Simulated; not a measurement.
## TePt: relaxation of cell and atoms with RPBE

TePt:

```
CELL_PARAMETERS angstrom
1.98157 1.14406 6.66103
-1.98157 1.14406 6.66103
0.00000 -2.28812 6.66103
ATOMIC_POSITIONS crystal
Pt 0.12967 0.12967 0.12967
Pt 0.87033 0.87033 0.87033
Te 0.40200 0.40200 0.40200
Te 0.59800 0.59800 0.59800
```

```
Program             : unnamed code
Task                : relaxation of cell and atoms
Functional          : RPBE
Potentials or basis : built-in PAW
Cutoff              : 420 eV (not typed: the program's choice for these potentials)
k mesh              : 8 × 8 × 8
Occupations         : fermi-dirac, width 0.05 eV
Spin                : no spin polarisation
```

```
Relaxed volume                         : 25.19 Å³/atom
Relaxed cell                           : a = 7.498 Å, b = 7.498 Å, c = 7.498 Å, α = 31.26°, β = 31.26°, γ = 31.26°
Space group after relaxing (to 0.05 Å) : R-3m (No. 166)
Energy gained by relaxing              : 36.5 meV/atom
Ionic steps                            : 9
Pressure after relaxing                : 0.0 GPa
Band gap on the k mesh                 : none (metal or under the smearing width)
```

The path:
```csv
step,energy change (eV),largest force (eV/Å),volume (Å³)
1,0.0000,0.4665,90.60
2,-0.0262,0.6119,103.41
3,-0.0840,0.4560,103.84
4,-0.1406,0.0373,101.47
5,-0.1429,0.0326,101.24
6,-0.1434,0.0090,100.71
7,-0.1462,0.0084,100.71
8,-0.1462,0.0002,100.76
9,-0.1462,0.0003,100.76
```

Final structure:
```
CELL_PARAMETERS angstrom
2.02038 1.16647 7.12557
-2.02038 1.16647 7.12557
0.00000 -2.33293 7.12557
ATOMIC_POSITIONS crystal
Pt 0.13159 0.13159 0.13159
Pt 0.86841 0.86841 0.86841
Te 0.40709 0.40709 0.40709
Te 0.59291 0.59291 0.59291
```

Levels at points of the mesh, in eV from the Fermi level:
```
              k point  band 32  band 33  band 34  band 35  band 36  band 37
   (0.00, 0.00, 0.00)     0.39     0.79     0.79     1.11     2.51     2.51
  (0.00, 0.00, -0.50)    -1.83    -1.75    -1.08     0.20     1.49     1.94
 (0.00, -0.50, -0.50)    -1.74    -1.44    -1.25    -1.07     2.14     3.29
(-0.50, -0.50, -0.50)    -1.47     1.08     1.08     2.05     2.05     2.99
```

Wall time 48 s on 2 threads of Intel(R) Xeon(R) Platinum 8259CL CPU @ 2.50GHz (Skylake/Cascade Lake), on a shared host, peak memory 0.57 GiB.

Caveat: the plane-wave basis is chosen anew once the cell has moved, so the energies of steps on either side of that aren't comparable; the volume moved by +11 % from the deposited cell, more than functionals usually miss; the PAW data sets come from PBE, with cores solved anew for the run's functional, which leaves a small shift of forces and pressure. Zero-point motion and thermal expansion aren't in these numbers.
